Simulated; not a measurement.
The system is YSb.

```
Sb Y
1.0
     0.00000    3.09500    3.09500
     3.09500    0.00000    3.09500
     3.09500    3.09500    0.00000
Sb Y
1 1
Direct
  0.00000 0.00000 0.00000
  0.50000 0.50000 0.50000
```

```yaml
Program: an electronic-structure code
Task: relaxation of cell and atoms
Functional: LDA
Potentials_or_basis: all-electron LAPW, scalar-relativistic
Basis_error_allowed: 0.001 eV/atom
k_mesh: 8 × 8 × 8
Occupations: fermi-dirac, width 0.05 eV
Spin: no spin polarisation
```

At the start: volume 29.65 Å³/atom.

Question: How do energy, volume and symmetry change on relaxing?

Answer: Over 5 steps the energy falls by 22.9 meV/atom and the volume is 27.85 Å³/atom (-6.1 %); space group Fm-3m (No. 225, to 0.05 Å).

Step by step:
| step | energy change (eV) | largest force (eV/Å) | volume (Å³) |
| --- | --- | --- | --- |
| 1 | 0.0000 | 0.0000 | 59.29 |
| 2 | -0.0144 | 0.0000 | 52.96 |
| 3 | -0.0456 | 0.0000 | 55.94 |
| 4 | -0.0459 | 0.0000 | 55.70 |
| 5 | -0.0459 | 0.0000 | 55.70 |

Final structure:
```
Sb Y
1.0
     0.00000    3.03112    3.03112
     3.03112    0.00000    3.03112
     3.03112    3.03112    0.00000
Sb Y
1 1
Cartesian
  0.0000 0.0000 0.0000
  3.0311 3.0311 3.0311
```

Timing: the LDA cell relaxation behind this (2 atoms in its input) took 9.3 s (wall time) on one thread of AMD EPYC 9R45 (Zen 5), with a peak memory of 0.36 GiB. The command was `dft run input.yaml --threads 1 --pin off --max-ram 3072MiB --backend cpu --events-out ev --progress --plain --runs-dir out`. The host was shared, and the program was a development build.
